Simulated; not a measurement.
## SnPt: the effect of functional

SnPt:

```
Pt Sn
1.0
     4.12856    0.00000    0.00000
    -2.06428    3.57544    0.00000
     0.00000    0.00000    5.47653
Pt Sn
2 2
Direct
  0.00000 0.00000 0.50000
  0.00000 0.00000 0.00000
  0.66667 0.33333 0.75000
  0.33333 0.66667 0.25000
```

The cell isn't the ideal one: volume scaled by 1.02.

Alike in all runs:

| Quantity | Value |
| --- | --- |
| Program | unnamed code |
| Task | single point |
| Potentials or basis | all-electron LAPW, scalar-relativistic |
| Cutoff | 258 eV (chosen from the basis error) |
| Basis error allowed | 0.002 eV/atom |
| k mesh | 8 × 8 × 5 |
| Occupations | fermi-dirac, width 0.05 eV |
| Spin | no spin polarisation |

| functional | pressure (GPa) |
| --- | --- |
| LDA | -4.6 |
| PBEsol | -1.4 |
| r2SCAN | ? |

Task: What does the run with functional r2SCAN give?

Result: Pressure 0.6 GPa.

Cost: 3 timed runs behind this (inputs of 4 atoms) needed 13 to 16 s of wall time each, on 2 threads of Intel Xeon 6975P-C (Granite Rapids). The hosts were shared, and the program was a development build.
